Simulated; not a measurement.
# Nd (Fm-3m): reference runs, part 2 of 2

Earlier steps stand in the parts before.

## 3. Single point, PBE, collinear spin, ferromagnetic start (cell strained at random at fixed volume)

The input, input.yaml:

```yaml
crystal:
  lattice:
    - [-0.024047, 2.627286, 2.543505]
    - [2.584492, -0.041351, 2.560809]
    - [2.577752, 2.63785, -0.034611]
  atoms:
    - { symbol: Nd, position: [-0.00387, -0.003726, -0.007235], spin: 3.0 }
hamiltonian:
  xc: pbe
  pseudopotentials: { kind: paw }
magnetization:
  spin_polarized: true
kpoints:
  mp_grid: { grid: [9, 9, 9] }
scf:
  occupations: { method: fermi_dirac, width: 0.05 }
output:
  forces: true
  stress: true
  eigenvalues: true
```

Potentials or basis: built-in PAW.

Started as:

```sh
dft run input.yaml --threads 1 --pin off --max-ram 2560MiB --backend cpu --events-out ev --progress --plain --runs-dir out
```

Output:

```text
Warning: where this run starts from atoms, the 4f shell of Nd (site 0, from 0) starts with a moment of 3.13 μB, by Hund's first rule and in the place of the 3.00 μB that the deck gives it, the electrons of either spin spread evenly over its orbitals. The first iterations hold it so, then one of them chooses the order of the orbitals in the run's own bands; that SCF has its whole band count from the start. To start from spheres of the given moment, with no order chosen, type scf.initial_density.shell_occupations: []
Warning: RAYON_NUM_THREADS=1 ignored (pool sized by the plan → 1); use --threads N
band count auto-derived: 16 (N_el = 14.0; filled up to band 7; 13 by the electrons, moments and atoms)
Engine: dft, aarch64-unknown-linux-gnu
Pseudopotentials: kind: paw
Pseudopotential: Nd, paw, valence charge 14, recommended cutoff 420 eV (normal), Nd.paw
Functional definition: PBE
  parameter kappa = 0.804
  parameter beta = 0.06672455060314922
  exchange = pbe_x(kappa = kappa, mu = beta*pi^2/3)
  correlation = pbe_c(beta = beta)
Crystal: 1 atoms, lattice volume = 35.352 Å³
Basis set: ecut = 420 eV, 693 PW (Γ), exchange–correlation on 50×50×50 points (8 copies of the dense FFT grid, shifted against one another)
Bands: 16, of which v1, the nominal top of the filled ones, is band 7 counted from 1 (6 counted from 0)
Symmetry: 2 space group operations
Space group: P-1 (ITA 2), of the structure as read, at distance tolerance 3.3e-5 Å
Magnetic group: BNS 2.4 (UNI 4), of the structure as read, at distance tolerance 3.3e-5 Å
k-points: 365 of 729
Non-local potential: Nd, projectors of the file, l = 0: 3, l = 1: 2, l = 2: 2, l = 3: 3
PAW form: soft (Blöchl's): semilocal exchange-correlation on the pseudo side does not see the compensation charge
PAW one-centre angular grid: Nd, 590 points (default); XC on 64 Gauss nodes
Initial density: superposition of atomic densities (chi_scale 0.1, normalization cell)
Initial wavefunctions: pseudopotential atomic-orbital guess
Functional: x = pbe(κ = 0.804, μ = 0.2195149727645171), c = pbe(β = 0.06672455060314922)
SCF iter   1: F=—  HF=-7330.262505 eV  |F-HF|=—  |Δ(HF+E_count)|=         —  Δρ=5.13e-2 (↑5.09e-2 ↓5.13e-2)  dr2=3.04e-2  dr2_m=8.39e-1  M=3.522 μB ∫|m|=3.522 μB  β_m=0.30  ethr=3.10e-3  ⟨swp⟩=5.7  Hψ=53365  notcnv=0
preconditioner: auto → none  [metal: Δε(μ)=0.000 eV  Ē_g=11.229 eV  σ=0.050 eV  W_gap=0.00  n_scr=8 (ndim 8)  ℏωp=21.6 eV  f_vac=0.000  D(μ)=18.63/eV (n_scr^D=542)  sad-step TF]
SCF iter   2: F=—  HF=-7330.645413 eV  |F-HF|=—  |Δ(HF+E_count)|=   3.83e-1  Δρ=3.80e-2 (↑3.80e-2 ↓3.65e-2)  dr2=7.41e-3  dr2_m=4.47e-1  M=3.604 μB ∫|m|=3.604 μB  β_m=0.65  ethr=2.17e-4  ⟨swp⟩=2.0  Hψ=23023  notcnv=0  defer=616
SCF iter   3: F=—  HF=-7330.704466 eV  |F-HF|=—  |Δ(HF+E_count)|=   5.91e-2  Δρ=3.02e-3 (↑2.65e-3 ↓3.02e-3)  dr2=2.42e-3  dr2_m=1.79e-3  M=3.848 μB ∫|m|=3.848 μB  β_m=0.65  ethr=5.29e-5  ⟨swp⟩=3.0  Hψ=27261  notcnv=0  defer=631
SCF iter   4: F=—  HF=-7330.856050 eV  |F-HF|=—  |Δ(HF+E_count)|=         —  Δρ=2.89e-2 (↑2.89e-2 ↓1.36e-3)  dr2=4.86e-2  dr2_m=6.78e-2  M=3.885 μB ∫|m|=3.885 μB  β_m=0.65  ethr=1.73e-5  ⟨swp⟩=2.0  Hψ=25553  notcnv=0  defer=631
Mixer restart at iter 4: flushing history
iteration 4: the lowest order of the open f orbitals that was found in this iteration's bands is taken; no other order was found there
SCF iter   5: F=—  HF=-7330.868559 eV  |F-HF|=—  |Δ(HF+E_count)|=         —  Δρ=3.48e-2 (↑3.48e-2 ↓4.64e-3)  dr2=3.38e-1  dr2_m=1.07e-1  M=4.152 μB ∫|m|=4.152 μB  β_m=0.65  ethr=1.73e-5  ⟨swp⟩=3.2  Hψ=28308  notcnv=0  defer=631
Mixer restart at iter 5: flushing history
SCF iter   6: F=—  HF=-7330.959379 eV  |F-HF|=—  |Δ(HF+E_count)|=         —  Δρ=3.16e-2 (↑3.16e-2 ↓6.28e-3)  dr2=4.97e-1  dr2_m=6.24e-2  M=3.961 μB ∫|m|=3.961 μB  β_m=0.65  ethr=1.73e-5  ⟨swp⟩=4.7  Hψ=47338  notcnv=0  defer=543
Mixer restart at iter 6: flushing history
SCF iter   7: F=—  HF=-7331.009576 eV  |F-HF|=—  |Δ(HF+E_count)|=   5.02e-2  Δρ=2.25e-2 (↑2.25e-2 ↓5.36e-3)  dr2=2.75e-1  dr2_m=2.91e-2  M=4.062 μB ∫|m|=4.062 μB  β_m=0.51  ethr=1.73e-5  ⟨swp⟩=4.3  Hψ=45033  notcnv=0  defer=538
SCF iter   8: F=—  HF=-7330.906623 eV  |F-HF|=—  |Δ(HF+E_count)|=   1.03e-1  Δρ=2.36e-3 (↑2.36e-3 ↓3.75e-4)  dr2=4.97e-4  dr2_m=5.13e-4  M=4.004 μB ∫|m|=4.004 μB  β_m=0.76  ethr=1.73e-5  ⟨swp⟩=4.0  Hψ=38513  notcnv=0  defer=527
SCF iter   9: F=—  HF=-7330.914418 eV  |F-HF|=—  |Δ(HF+E_count)|=   7.80e-3  Δρ=1.91e-3 (↑1.91e-3 ↓2.88e-4)  dr2=1.15e-3  dr2_m=3.21e-4  M=3.973 μB ∫|m|=3.973 μB  β_m=0.88  ethr=3.55e-6  ⟨swp⟩=2.0  Hψ=23472  notcnv=0  defer=515
SCF iter  10: F=—  HF=-7330.916344 eV  |F-HF|=—  |Δ(HF+E_count)|=   1.93e-3  Δρ=4.82e-4 (↑4.82e-4 ↓1.68e-4)  dr2=4.39e-5  dr2_m=2.09e-5  M=3.960 μB ∫|m|=3.960 μB  β_m=0.92  ethr=3.55e-6  ⟨swp⟩=2.1  Hψ=22665  notcnv=0  defer=523
SCF iter  11: F=—  HF=-7330.916645 eV  |F-HF|=—  |Δ(HF+E_count)|=   3.01e-4  Δρ=5.42e-4 (↑5.42e-4 ↓5.51e-5)  dr2=8.75e-5  dr2_m=2.63e-5  M=3.947 μB ∫|m|=3.947 μB  β_m=0.96  ethr=3.14e-7  ⟨swp⟩=2.1  Hψ=22030  notcnv=0  defer=520
SCF iter  12: F=—  HF=-7330.910573 eV  |F-HF|=—  |Δ(HF+E_count)|=   6.07e-3  Δρ=3.36e-4 (↑3.36e-4 ↓4.50e-5)  dr2=4.32e-5  dr2_m=9.07e-6  M=3.945 μB ∫|m|=3.945 μB  β_m=0.98  ethr=3.14e-7  ⟨swp⟩=2.0  Hψ=16356  notcnv=0  defer=520
SCF iter  13: F=—  HF=-7330.910621 eV  |F-HF|=—  |Δ(HF+E_count)|=   4.80e-5  Δρ=1.94e-4 (↑1.94e-4 ↓2.90e-5)  dr2=1.21e-5  dr2_m=3.12e-6  M=3.945 μB ∫|m|=3.945 μB  β_m=0.99  ethr=3.09e-7  ⟨swp⟩=2.0  Hψ=16182  notcnv=0  defer=520
SCF iter  14: F=—  HF=-7330.910656 eV  |F-HF|=—  |Δ(HF+E_count)|=   3.53e-5  Δρ=5.16e-5 (↑5.16e-5 ↓3.35e-5)  dr2=1.02e-6  dr2_m=2.72e-7  M=3.946 μB ∫|m|=3.946 μB  β_m=0.95  ethr=8.64e-8  ⟨swp⟩=2.1  Hψ=17653  notcnv=0  defer=520
SCF iter  15: F=—  HF=-7330.910657 eV  |F-HF|=—  |Δ(HF+E_count)|=   1.08e-6  Δρ=3.77e-5 (↑3.77e-5 ↓2.17e-5)  dr2=3.48e-7  dr2_m=2.14e-7  M=3.948 μB ∫|m|=3.948 μB  β_m=0.97  ethr=7.29e-9  ⟨swp⟩=2.2  Hψ=17862  notcnv=0  defer=521
SCF iter  16: F=—  HF=-7330.910660 eV  |F-HF|=—  |Δ(HF+E_count)|=   2.15e-6  Δρ=1.97e-5 (↑1.97e-5 ↓9.84e-6)  dr2=1.48e-7  dr2_m=4.67e-8  M=3.948 μB ∫|m|=3.948 μB  β_m=0.99  ethr=2.48e-9  ⟨swp⟩=2.0  Hψ=17512  notcnv=0  defer=521
SCF iter  17: F=—  HF=-7330.910660 eV  |F-HF|=—  |Δ(HF+E_count)|=   3.34e-7  Δρ=5.19e-6 (↑5.19e-6 ↓1.99e-6)  dr2=8.07e-9  dr2_m=2.78e-9  M=3.948 μB ∫|m|=3.948 μB  β_m=0.99  ethr=1.06e-9  ⟨swp⟩=2.1  Hψ=17631  notcnv=0  defer=516
SCF iter  18: F=-7330.910660 eV  HF=-7330.910660 eV  |F-HF|=5.31e-8  |Δ(HF+E_count)|=   3.22e-8  Δρ=1.32e-5 (↑1.32e-5 ↓1.44e-6)  dr2=5.68e-8  dr2_m=1.45e-8  M=3.948 μB ∫|m|=3.948 μB  ethr=5.77e-11  ⟨swp⟩=4.5  Hψ=40175  notcnv=0
SCF 1 converged in 18 iterations: F = -7330.910660 eV  dr2 = 5.68e-8
SCF converged after 18 iterations
Magnetization: 3.9483 μB (8.9742 up, 5.0258 down)
Absolute magnetization: 3.9483 μB (∫|ρ↑−ρ↓|)
Spin contamination: 0.0062 ħ² per cell (⟨S²⟩ above its minimum at these occupations)
Per-site moments (μB) at R_I (Å): [(3.6679557679048296, 1.5009021830950853)]
Free energy (F): -7330.910660 eV
Harris-Foulkes:  -7330.910660 eV  (|F-HF|=5.31e-8)
Internal energy: -7330.887411 eV  (E = F + TS)
E sigma→0 (E₀):  -7330.899036 eV
Entropy (-TS):   -0.023249 eV (-23.249 meV/atom)
Fermi energy:    11.576667 eV
--- Per-component energies (eV) ---
  E_band       = -22.489736
  E_kinetic    = 356.308733
  E_local      = -778.635461  (includes V_loc(G=0)·N_el)
  E_nonlocal   = 54.183077
  E_hartree    = 307.603935
  E_xc         = -222.240724
  E_vxc        = -239.598206  (∫ρ·V_xc dr)
  E_paw        = -5806.315998  (= ΣΔE_a)
  E_vpaw       = -29.947989  (= ΣTr[D̂ρ^β])
  E_aug_tail   = -0.000000  (compensation charges beyond the density's cutoff)
  E_ewald      = -1241.790973
  E_smearing   = -0.023249  (= −TS)
  E_closure    = 0.000000  (closes the sum)
  Σ components = -7330.910660   (vs F -7330.910660, Δ=0.00e0)
--- Forces (eV/Å), atoms counted from 1 ---
  atom   1  Nd     0.00000000     0.00000000     0.00000000
  max |Σ_I F_I| component: 0.00e0 eV/Å
--- Stress (GPa, compression-positive) ---
        0.257508       0.262954       0.147960
        0.263506      -0.180403       0.446018
        0.147625       0.446292       0.426590
  P = ⅓ Tr σ = 0.1679 GPa (1.679 kbar)
--- Band table (eV; the first three rows and the last of 730) ---
  k-point 0 ↑: bands = ["-25.8170", "-6.5330", "-6.5200", "-6.5004", "7.5659", "11.1448", "11.1668", "11.1752", "11.2140", "12.1652", "12.1667", "12.1867", "12.9395", "13.1816", "13.3597", "15.3811"]
  k-point 1 ↑: bands = ["-25.8032", "-6.6606", "-6.5431", "-6.5167", "7.9094", "11.1365", "11.1565", "11.1623", "11.1836", "12.1221", "12.1287", "12.1658", "12.8907", "13.2361", "13.5671", "15.2803"]
  k-point 2 ↑: bands = ["-25.7679", "-6.9873", "-6.5848", "-6.5544", "8.7384", "11.1147", "11.1327", "11.1434", "11.1622", "12.0726", "12.0818", "12.1397", "12.6420", "13.3669", "13.7939", "15.4466"]
  k-point 364 ↓: bands = ["-24.0775", "-6.3297", "-5.4707", "-5.3920", "10.7591", "12.7427", "13.4729", "13.4971", "13.5384", "13.6440", "13.8987", "14.2346", "14.2469", "14.4489", "14.5309", "17.9456"]
```

It took 73 s on 1 thread of Arm Neoverse V1, shared host; peak memory 0.52 GiB.

Results:

| Quantity | Value |
| --- | --- |
| Free energy | -7330.9107 eV |
| Pressure | 0.2 GPa |
| Band gap on the k mesh | none (metal or under the smearing width) |
| Net moment | 3.95 μB per cell |
| Absolute moment | 3.95 μB per cell |
| Site moments | Nd +3.67 μB |

Stress tensor (GPa, compression positive):
```
 0.26  0.26  0.15
 0.26 -0.18  0.45
 0.15  0.45  0.43
```

Caveat: the magnetic or orbital state may not be the lowest; spin-orbit coupling is left out, which moves the levels of the heavy elements.
